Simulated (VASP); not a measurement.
# NaIn (Fd-3m) in VASP: single point with r2SCAN

Aim: the single point of NaIn with r2SCAN.

Program: VASP 6.6.1. These are calculated values, not measurements. Logs are shortened: lines on timing, memory, paths and dates and some standing lists are left out, and cuts for length are marked.

## Step 1: Starting point

It takes space group Fd-3m (No. 227, cubic). Conventional cell: a = 7.316 Å, b = 7.316 Å, c = 7.316 Å, α = 90.00°, β = 90.00°, γ = 90.00°. Na (site symmetry -43m) is surrounded by 4 Na at 3.17 Å and 4 In at 3.17 Å. In (site symmetry -43m) is surrounded by 4 Na at 3.17 Å and 4 In at 3.17 Å.

The cell comes from a database or a generator and needn't be the stable form of this composition.

## Step 2: Single point, r2SCAN

Contents of POSCAR:

```
NaIn
1.0
    0.0000000000      3.6579640000      3.6579640000
    3.6579640000      0.0000000000      3.6579640000
    3.6579640000      3.6579640000      0.0000000000
Na In
2 2
Direct
    0.5000000000      0.5000000000      0.5000000000
    0.7500000000      0.7500000000      0.7500000000
    0.0000000000      0.0000000000      0.0000000000
    0.2500000000      0.2500000000      0.2500000000
```

Contents of INCAR.step1:

```
SYSTEM = NaIn
ALGO     = Normal         ! electronic algorithm
EDIFF    = 1E-4           ! SCF threshold, eV
ENCUT    = 520            ! plane-wave cutoff, eV
GGA      = PE             ! functional
ISMEAR   = 0              ! smearing method
LASPH    = .TRUE.         ! aspherical terms in the spheres
LCHARG   = .FALSE.        ! write CHGCAR
LREAL    = .FALSE.        ! projectors in reciprocal space
LWAVE    = .TRUE.         ! write WAVECAR
NBANDS   = 28             ! bands
NELM     = 100            ! most SCF steps
PREC     = Accurate       ! precision mode
SIGMA    = 0.1            ! smearing width, eV
```

Contents of INCAR.step2:

```
SYSTEM = NaIn
ALGO     = Normal         ! electronic algorithm
EDIFF    = 1E-6           ! SCF threshold, eV
ENCUT    = 520            ! plane-wave cutoff, eV
ISIF     = 2              ! what is computed and relaxed
ISMEAR   = 0              ! smearing method
ISTART   = 1            
LASPH    = .TRUE.         ! aspherical terms in the spheres
LCHARG   = .FALSE.        ! write CHGCAR
LMIXTAU  = .TRUE.       
LREAL    = .FALSE.        ! projectors in reciprocal space
LWAVE    = .FALSE.        ! write WAVECAR
METAGGA  = R2SCAN         ! meta-GGA
NBANDS   = 28             ! bands
NELM     = 100            ! most SCF steps
PREC     = Accurate       ! precision mode
SIGMA    = 0.1            ! smearing width, eV
```

Contents of KPOINTS:

```
k-points
0
G
  12 12 12
  0 0 0
```

Potentials or basis: VASP PAW PBE potentials, release 64 (Na_pv, In_d).

Launch:

```sh
cat potpaw_PBE.64/Na_pv/POTCAR potpaw_PBE.64/In_d/POTCAR > POTCAR
cp INCAR.step1 INCAR
mpirun -np 1 vasp_std > vasp.out
cp INCAR.step2 INCAR
mpirun -np 1 vasp_std > vasp.out
```

OUTCAR:

```text
SYSTEM = NaIn
   EDIFF = 1E-6
   ENCUT = 520
   ISIF = 2
   ISMEAR = 0
   ISTART = 1
   LASPH = .TRUE.
   LREAL = .FALSE.
   METAGGA = R2SCAN
   NELM = 100
   PREC = Accurate

 ion  position               nearest neighbor table
   1  0.500  0.500  0.500-   4 3.17   4 3.17   4 3.17   4 3.17
   2  0.750  0.750  0.750-   3 3.17   3 3.17   3 3.17   3 3.17
   3  0.000  0.000  0.000-   2 3.17   4 3.17   2 3.17   2 3.17   2 3.17   4 3.17   4 3.17   4 3.17

   4  0.250  0.250  0.250-   1 3.17   3 3.17   3 3.17   3 3.17   3 3.17   1 3.17   1 3.17   1 3.17

  LATTYP: Found a face centered cubic cell.
 ALAT       =     7.3159280000

  Lattice vectors:

 A1 = (   0.0000000000,   3.6579640000,   3.6579640000)
 A2 = (   3.6579640000,   0.0000000000,   3.6579640000)
 A3 = (   3.6579640000,   3.6579640000,   0.0000000000)

Analysis of symmetry for initial positions (statically):
=====================================================================
 Subroutine PRICEL returns:
 Original cell was already a primitive cell.

 Routine SETGRP: Setting up the symmetry group for a
 face centered cubic supercell.

 Subroutine GETGRP returns: Found 48 space group operations
 (whereof 24 operations were pure point group operations)
 out of a pool of 48 trial point group operations.

The static configuration has the point symmetry T_d .
 The point group associated with its full space group is O_h .

Analysis of symmetry for dynamics (positions and initial velocities):
=====================================================================
 Subroutine PRICEL returns:
 Original cell was already a primitive cell.

 Routine SETGRP: Setting up the symmetry group for a
 face centered cubic supercell.

 Subroutine GETGRP returns: Found 48 space group operations
 (whereof 24 operations were pure point group operations)
 out of a pool of 48 trial point group operations.

The dynamic configuration has the point symmetry T_d .
 The point group associated with its full space group is O_h .

 Subroutine INISYM returns: Found 48 space group operations
 (whereof 24 operations are pure point group operations),
 and found     1 'primitive' translations

----------------------------------------------------------------------------------------

                                     Primitive cell

  volume of cell :      97.8922

  direct lattice vectors                    reciprocal lattice vectors
     0.000000000  3.657964000  3.657964000    -0.136688059  0.136688059  0.136688059
     3.657964000  0.000000000  3.657964000     0.136688059 -0.136688059  0.136688059
     3.657964000  3.657964000  0.000000000     0.136688059  0.136688059 -0.136688059

  length of vectors
     5.173142299  5.173142299  5.173142299     0.236750663  0.236750663  0.236750663

  position of ions in fractional coordinates (direct lattice)
     0.500000000  0.500000000  0.500000000
     0.750000000  0.750000000  0.750000000
     0.000000000  0.000000000  0.000000000
     0.250000000  0.250000000  0.250000000

  ion indices of the primitive-cell ions
   primitive index   ion index
                 1           1
                 2           2
                 3           3
                 4           4

----------------------------------------------------------------------------------------

 KPOINTS: k-points

Automatic generation of k-mesh.
 Grid dimensions read from file:
 generate k-points for:   12   12   12

 Generating k-lattice:

  Cartesian coordinates                     Fractional coordinates (reciprocal lattice)
    -0.011390672  0.011390672  0.011390672     0.083333333  0.000000000  0.000000000
     0.011390672 -0.011390672  0.011390672     0.000000000  0.083333333  0.000000000
     0.011390672  0.011390672 -0.011390672     0.000000000  0.000000000  0.083333333

  Length of vectors
     0.019729222  0.019729222  0.019729222

  Shift w.r.t. Gamma in fractional coordinates (k-lattice)
     0.000000000  0.000000000  0.000000000

 Subroutine IBZKPT returns following result:
 ===========================================

 Found     72 irreducible k-points:

 Following reciprocal coordinates:
            Coordinates               Weight
  0.000000  0.000000  0.000000      1.000000
  0.083333  0.000000  0.000000      8.000000
  0.166667  0.000000  0.000000      8.000000
  0.250000  0.000000  0.000000      8.000000
  0.333333  0.000000  0.000000      8.000000
  0.416667  0.000000  0.000000      8.000000
[... 16 lines left out ...]
  0.500000  0.166667  0.000000     24.000000
 -0.416667  0.166667  0.000000     24.000000
 [... further k-points ...]
   k-points           NKPTS =     72   k-points in BZ     NKDIM =     72   number of bands    NBANDS=     28
   number of dos      NEDOS =    301   number of ions     NIONS =      4
   total plane-waves  NPLWV =  64000
   dimension x,y,z NGX =    40 NGY =   40 NGZ =   40
   dimension x,y,z NGXF=    80 NGYF=   80 NGZF=   80
   ions per type =               2   2
   NGX,Y,Z   is equivalent  to a cutoff of  12.85, 12.85, 12.85 a.u.
   NGXF,Y,Z  is equivalent  to a cutoff of  25.71, 25.71, 25.71 a.u.
 SYSTEM =  NaIn
   PREC   = accura    normal or accurate (medium, high low for compatibility)
   ISTART =      1    job   : 0-new  1-cont  2-samecut
   ICHARG =      0    charge: 1-file 2-atom 10-const
   ISPIN  =      1    spin polarized calculation?
   LNONCOLLINEAR =      F non collinear calculations
   LSORBIT =      F    spin-orbit coupling
   LASPH  =      T    aspherical Exc in radial PAW
   ENCUT  =  520.0 eV  38.22 Ry    6.18 a.u.   9.62  9.62  9.62*2*pi/ulx,y,z
   NELM   =    100;   NELMIN=  2; NELMDL=  0     # of ELM steps
   EDIFF  = 0.1E-05   stopping-criterion for ELM
   LREAL  =      F    real-space projection
   EDIFFG = 0.1E-04   stopping-criterion for IOM
   NSW    =      0    number of steps for IOM
   IBRION =     -1    ionic relax: 0-MD 1-quasi-New 2-CG
   NFREE  =      0    steps in history (QN), initial steepest desc. (CG)
   ISIF   =      2    stress and relaxation
   ISYM   =      2    0-nonsym 1-usesym 2-fastsym
   POTIM  = 0.5000    time-step for ionic-motion
   TEBEG  =    0.0;   TEEND  =   0.0 temperature during run
   PSTRESS=    0.0 pullay stress
   NELECT =      40.0000    total number of electrons
   NUPDOWN=      -1.0000    fix difference up-down
   EMIN   =  10.00;   EMAX   =-10.00  energy-range for DOS
   EFERMI =   0.00;   METHOD = LEGACY
   ISMEAR =     0;   SIGMA  =   0.10  broadening in eV -4-tet -1-fermi 0-gaus
   EFERMI_NEDOS =   21; number of points for ismear=-14 and -15
   IALGO  =     38    algorithm
   IMIX   =      4    mixing-type and parameters
     AMIX     =   0.40;   BMIX     =  1.00
     AMIX_MAG =   1.60;   BMIX_MAG =  1.00
  volume/ion in A,a.u.               =      24.47       165.15
  Fermi-wavevector in a.u.,A,eV,Ry     =   1.214820  2.295678 20.079322  1.475789
  Thomas-Fermi vector in A             =   2.350228
   LORBIT       =      0    0 simple, 1 ext, 2 COOP (PROOUT), +10 PAW based schemes
   METAGGA = R2SCAN    functional components
   LHFCALC =     F    Hartree Fock is set to
   AEXX    =    0.0000 exact exchange contribution
   IVDW    =     0    specifies the selected vdW correction
   LEPSILON=     F    determine dielectric tensor
   LRPA    =     F    only Hartree local field effects (RPA)
 non-spin polarized calculation
 Gauss-broadening in eV      SIGMA  =   0.10
  energy-cutoff  :      520.00
  volume of cell :       97.89
 maximum number of plane-waves:      2685
   NGX = 19   NGY = 19   NGZ = 19

 number of electron      40.0000010 magnetization

 Free energy of the ion-electron system (eV)
  ---------------------------------------------------
  ext. energy  EPLUGINS =         0.00000000
  ---------------------------------------------------
  free energy    TOTEN  =       -53.30604605 eV

  energy without entropy =      -53.30310318  energy(sigma->0) =      -53.30457461

 E-fermi :   5.1266     XC(G=0):  -9.7884

 val. band max:        5.1197457439   @ k =   0.5000   0.5000   0.0000
 cond. band min:       5.1269076338   @ k =   0.2500   0.0000   0.0000
 fundamental gap:      0.0071618899
 Fermi energy:         5.1266124024

 k-point     1 :       0.0000    0.0000    0.0000
  band No.  band energies     occupation
      1     -21.2017      2.00000
      2     -21.2013      2.00000
      3     -21.2013      2.00000
      4     -21.1590      2.00000
      5     -21.1586      2.00000
      6     -21.1586      2.00000
[... 20 lines left out ...]
     27      10.5052      0.00000
     28      10.5245      0.00000

 k-point     2 :       0.0833    0.0000    0.0000
  band No.  band energies     occupation
      1     -21.2021      2.00000
      2     -21.2017      2.00000
      3     -21.2014      2.00000
      4     -21.1587      2.00000
      5     -21.1585      2.00000
      6     -21.1582      2.00000
[... 20 lines left out ...]
     27       9.8647      0.00000
     28      10.4559      0.00000

 k-point     3 :       0.1667    0.0000    0.0000
  band No.  band energies     occupation
      1     -21.2032      2.00000
      2     -21.2028      2.00000
      3     -21.2016      2.00000
      4     -21.1589      2.00000
      5     -21.1574      2.00000
      6     -21.1571      2.00000
[... 20 lines left out ...]
     27       9.7630      0.00000
     28      10.6177      0.00000

 k-point     4 :       0.2500    0.0000    0.0000
  band No.  band energies     occupation
      1     -21.2046      2.00000
      2     -21.2043      2.00000
      3     -21.2020      2.00000
      4     -21.1590      2.00000
      5     -21.1561      2.00000
      6     -21.1557      2.00000
[... 578 lines left out ...]
     27      11.6009      0.00000
     28      13.1037      0.00000

 k-point    23 :       0.5000    0.1667    0.0000
  band No.  band energies     occupation
      1     -21.2111      2.00000
      2     -21.2087      2.00000
      3     -21.1959      2.00000
      4     -21.1655      2.00000
      5     -21.1521      2.00000
      6     -21.1501      2.00000
[... 20 lines left out ...]
     27      12.1071      0.00000
     28      12.7196      0.00000

 k-point    24 :      -0.4167    0.1667    0.0000
  band No.  band energies     occupation
      1     -21.2116      2.00000
      2     -21.2082      2.00000
      3     -21.1962      2.00000
      4     -21.1652      2.00000
      5     -21.1525      2.00000
      6     -21.1497      2.00000
[... 20 lines left out ...]
     27      11.1434      0.00000
     28      13.5465      0.00000

 [... further k-points ...]

------------------------ aborting loop because EDIFF is reached ----------------------------------------

  FORCE on cell =-STRESS in cart. coord.  units (eV):
  Direction    XX          YY          ZZ          XY          YZ          ZX
  --------------------------------------------------------------------------------------
  -------------------------------------------------------------------------------------
  Total       -0.0371169     -0.0371169     -0.0371169      0.0000000     -0.0000000     -0.0000000
  in kB       -0.6074832     -0.6074832     -0.6074832      0.0000000     -0.0000000     -0.0000000
  external PRESSURE =      -0.6074832 kB  Pullay stress =       0.0000000 kB

 VOLUME and BASIS-vectors are now :
 -----------------------------------------------------------------------------
  energy-cutoff  :      520.00
  volume of cell :       97.89
      direct lattice vectors                 reciprocal lattice vectors
     0.000000000  3.657964000  3.657964000    -0.136688059  0.136688059  0.136688059
     3.657964000  0.000000000  3.657964000     0.136688059 -0.136688059  0.136688059
     3.657964000  3.657964000  0.000000000     0.136688059  0.136688059 -0.136688059

 POSITION                                       TOTAL-FORCE (eV/Angst)
 -----------------------------------------------------------------------------------
      3.65796      3.65796      3.65796        -0.000000     -0.000000     -0.000000
      5.48695      5.48695      5.48695         0.000000      0.000000      0.000000
      0.00000      0.00000      0.00000        -0.000000      0.000000      0.000000
      1.82898      1.82898      1.82898        -0.000000     -0.000000     -0.000000
 -----------------------------------------------------------------------------------
    total drift:                               -0.000000      0.000000      0.000000

  FREE ENERGIE OF THE ION-ELECTRON SYSTEM (eV)
  ---------------------------------------------------
  free  energy   TOTEN  =       -53.3060460457 eV

  energy  without entropy=      -53.3031031768  energy(sigma->0) =      -53.30457461
```

It took 7.3 min on 1 thread of Intel Xeon 6975P-C (Granite Rapids), shared host; peak memory 0.36 GiB.

What came out:

```yaml
Free_energy: -53.3060 eV
Pressure: -0.1 GPa
Band_gap_on_the_k_mesh: none (metal or under the smearing width)
```

Caveat: the PAW data sets were made with another functional, which shifts forces and pressure a little.
